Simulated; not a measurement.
The cell of K₂Sn₂O₃ is invented: random cell by space group and Wyckoff sites (P-3m1, No. 164). Lengths were set from tabulated atomic sizes, so they are only a guess.

```
K Sn O
1.0
     4.84237    0.00000    0.00000
    -2.42119    4.19362    0.00000
     0.00000    0.00000    9.37066
K Sn O
2 2 3
Direct
  0.00000 0.00000 0.33135
  0.00000 0.00000 0.66865
  0.33333 0.66667 0.35711
  0.66667 0.33333 0.64289
  0.33333 0.66667 0.86227
  0.66667 0.33333 0.13773
  0.00000 0.00000 0.00000
```

The calculation used DFT PBE, scalar-relativistic, plane waves, PAW. Cutoff 420 eV, Gaussian smearing, Γ-centred meshes. Cell and atoms relax first on a coarse mesh and then on a finer one. In between, the cell is made exact in the group found at 0.06 Å. In metals the finer mesh still leaves noise of several meV/atom or more. The steps can't lower the symmetry of their start. No spin polarisation.

A guess keeps its type if space group and coordination stay and the shape of the cell changes little (axis ratios within about 15 %, angles within 6°); the volume may change.

Task: Does it keep its structure type, or change into something else?

Result: It doesn't keep its type. The symmetry stays P-3m1 (No. 164). The volume per atom shrinks by 0.9 %, from 27.2 to 27.0 Å³. The shortest distance goes from 2.81 Å (K–Sn) to 2.12 Å (Sn–O). The ratio c/a of the conventional cell changes by a factor of 1.70. Counting neighbours within 15 % of an atom's shortest distance, the start has K 5, O 8/9, Sn 3 and the end K 1, O 2/4, Sn 4. In detail, at the end around K lies 1 O at 2.21 Å; around Sn lie 1 O at 2.12 Å and 3 O at 2.40 Å; O on a site of symmetry 3m has 1 Sn at 2.12 Å and 3 Sn at 2.40 Å; 1 more site not described.

Space group P-3m1 (No. 164). a = 4.044 Å, b = 4.044 Å, c = 13.323 Å, α = 90.00°, β = 90.00°, γ = 120.00°
```tsv
atom	site	symmetry	x	y	z
K	2c	3m.	0.0000	0.0000	0.1661
Sn	2d	3m.	0.3333	0.6667	0.3992
O	2d	3m.	0.3333	0.6667	0.5581
O	1a	-3m.	0.0000	0.0000	0.0000
```

The last run used a 12×12×4 mesh (in the run's order of axes) for its 7-atom cell and Gaussian smearing of 0.10 eV. A structure relaxed within its symmetry needn't be a true minimum. Another cell of K2Sn2O3 relaxed alike, in C2, lies 0.75 eV/atom lower, so this cell isn't the stable form at this level.

In counts of neighbours, a slash parts the counts of unlike sites.

Wall times with 7 atoms in the input, where recorded: PBE single point, 5.9 s; PBE cell relaxation (3 runs), 2.5 to 3.8 min each. They ran on one thread of Arm Neoverse V2. Launch command: `dft run input.yaml --threads 1 --pin off --max-ram 2560MiB --backend cpu --events-out ev --progress --plain --runs-dir out`. This isn't a like-for-like benchmark. The hosts were shared, and the program was a development build.
